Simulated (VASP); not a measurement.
# BN, vacuum levels of a slab or layer: which settings are enough?

BN, sheet, 2 atoms in the cell. LDA; PAW potentials N, B (LDA set). VASP 6.6.1.

Wanted: face levels within 0.03 eV; gap on the mesh within 0.02 eV; energy within 2 meV/atom.

In-plane mesh in multiples of three: yes; Dipole correction: yes; Starting cell: layer relaxed first with the same functional.

Face levels: vacuum level at each face, counted from the middle of the gap.

POSCAR of the starting run:
```
BN
1.0
    2.4894083377      0.0000000000      0.0000000000
   -1.2447041689      2.1558908609      0.0000000000
    0.0000000000      0.0000000000     15.0000000000
N B
1 1
Direct
    0.0000000000      0.0000000000      0.5000000000
    0.3333333334      0.6666666666      0.5000000000
```

The series start from vacuum (Å): 15; correction: LDIPOL, IDIPOL 3, DIPOL, AMIN 0.01; k spacing (1/Å): 0.25; Cutoff ENCUT (eV): 525; PREC: Accurate; ALGO: Normal. Each series keeps the choices made before it, and each single choice may use up half of a tolerance.

## Vacuum (Å)

| Vacuum (Å) | Face levels, largest deviation (eV) | Gap on the mesh (eV) | Energy less reference (meV/atom) | SCF iterations | Time (s) |
|---|---|---|---|---|---|
| 9 | 0.001 | 4.599 | 0.1 | 17 | 3.4 |
| 12 | 0.000 | 4.599 | 0.0 | 19 | 4.8 |
| 15 | 0.000 | 4.599 | 0.0 | 20 | 6.0 |
| 25 (reference) | 0.000 | 4.599 | 0.0 | 25 | 13 |

Chosen: 9, the loosest value from which every tighter one stays within half of the tolerance.

## Correction

| Correction | Face levels, largest deviation (eV) | Gap on the mesh (eV) | Energy less reference (meV/atom) | SCF iterations | Time (s) |
|---|---|---|---|---|---|
| LDIPOL, IDIPOL 3, DIPOL, AMIN 0.01 | 0.000 | 4.599 | 0.0 | 17 | 3.4 |
| LDIPOL, default AMIN | 0.000 | 4.599 | 0.0 | 17 | 3.3 |
| LDIPOL, no DIPOL | no result | no result | no result | 120 | 19 |
| IDIPOL 3 alone (energy only) | 0.000 | 4.599 | 0.0 | 17 | 3.2 |
| kernel truncation, coarsened | 0.052 | 4.599 | 0.0 | 17 | 4.6 |
| kernel truncation, full padding | 0.006 | 4.599 | 0.0 | 17 | 5.3 |

Chosen: LDIPOL, IDIPOL 3, DIPOL, AMIN 0.01; no other choice that stays within half of the tolerance saves 30 % of the time.

## k spacing (1/Å)

| k spacing (1/Å) | Face levels, largest deviation (eV) | Gap on the mesh (eV) | Energy less reference (meV/atom) | SCF iterations | Time (s) |
|---|---|---|---|---|---|
| 0.55 | 0.000 | 4.599 | 0.0 | 17 | 2.1 |
| 0.35 | 0.000 | 4.599 | 0.0 | 17 | 2.5 |
| 0.25 | 0.000 | 4.599 | 0.0 | 17 | 3.4 |
| 0.13 (reference) | 0.000 | 4.599 | 0.0 | 17 | 7.5 |

Chosen: 0.55.

## Cutoff ENCUT (eV)

| Cutoff ENCUT (eV) | Face levels, largest deviation (eV) | Gap on the mesh (eV) | Energy less reference (meV/atom) | SCF iterations | Time (s) |
|---|---|---|---|---|---|
| 400 | 0.000 | 4.601 | 4.8 | 17 | 1.4 |
| 460 | 0.001 | 4.600 | 3.0 | 17 | 1.8 |
| 525 | 0.001 | 4.599 | 3.5 | 17 | 2.1 |
| 725 (reference) | 0.000 | 4.600 | 0.0 | 17 | 3.9 |

Chosen: 725; the next looser run is off by more than half of the tolerance, so convergence isn't shown beyond this value.

## PREC

| PREC | Face levels, largest deviation (eV) | Gap on the mesh (eV) | Energy less reference (meV/atom) | SCF iterations | Time (s) |
|---|---|---|---|---|---|
| Accurate | 0.000 | 4.600 | 0.0 | 17 | 3.9 |
| Normal | 0.000 | 4.600 | 0.0 | 17 | 1.9 |

Chosen: Accurate; Normal would be accurate enough too and is faster here.

## ALGO

| ALGO | Face levels, largest deviation (eV) | Gap on the mesh (eV) | Energy less reference (meV/atom) | SCF iterations | Time (s) |
|---|---|---|---|---|---|
| Normal | 0.000 | 4.600 | 0.0 | 17 | 3.9 |
| Fast | 0.000 | 4.601 | 0.0 | 18 | 3.5 |
| All | 0.000 | 4.600 | 0.0 | 20 | 4.4 |

Chosen: Normal.

## All choices together

| Input | Face levels, largest deviation (eV) | Gap on the mesh (eV) | Energy less reference (meV/atom) | Time (s) |
|---|---|---|---|---|
| program defaults, no dipole correction of the potential, 7 A of vacuum, k spacing 0.5 1/A (naive) | 0.077 | 4.390 | 5.0 | 0.9 |
| chosen settings | 0.001 | 4.600 | 0.1 | 3.9 |
| reference settings throughout | 0.000 | 4.599 | 0.0 | 75 |

The chosen settings stay within the tolerance of the reference run, but the reference itself isn't shown to be converged in: Cutoff ENCUT (eV).

Values of the reference run: Face levels: 3.787, 3.787 eV.

## The input

INCAR:
```
SYSTEM = BN
PREC = Accurate
ENCUT = 725
EDIFF = 1E-7
ISMEAR = 0
SIGMA = 0.05
LREAL = .False.
LASPH = .True.
ALGO = Normal
NELM = 120
LWAVE = .False.
LCHARG = .False.
GGA = CA
KPAR = 4
LVHAR = .True.
LVACPOTAV = .True.
LDIPOL = .True.
IDIPOL = 3
DIPOL = 0.5 0.5 0.5
AMIN = 0.01
```

KPOINTS:
```
Automatic mesh
0
Gamma
  6 6 1
  0 0 0
```

POSCAR:
```
BN
1.0
    2.4894083377      0.0000000000      0.0000000000
   -1.2447041689      2.1558908609      0.0000000000
    0.0000000000      0.0000000000      9.0000000000
N B
1 1
Direct
    0.0000000000      0.0000000000      0.5000000000
    0.3333333334      0.6666666666      0.5000000000
```

Commands:
```
cat potpaw_LDA.64/N/POTCAR potpaw_LDA.64/B/POTCAR > POTCAR
mpirun -np 4 vasp_std > vasp.out
```

Limits: Band edges are those on the mesh, and even and odd meshes hold different points.

The chosen input took VASP 6.6.1 3.9 s on 4 cores (Intel Xeon Platinum 8375C @ 2.90GHz (Ice Lake)), a shared host.

## An input that fails: vacuum far too thin (2.5 A)

What the run shows: the program warns: no field-free region found.

Vacuum (Å): 15 becomes 2.5.

Changes against the starting input:
```
(POSCAR)
-    0.0000000000      0.0000000000     15.0000000000
+    0.0000000000      0.0000000000      2.5000000000
```
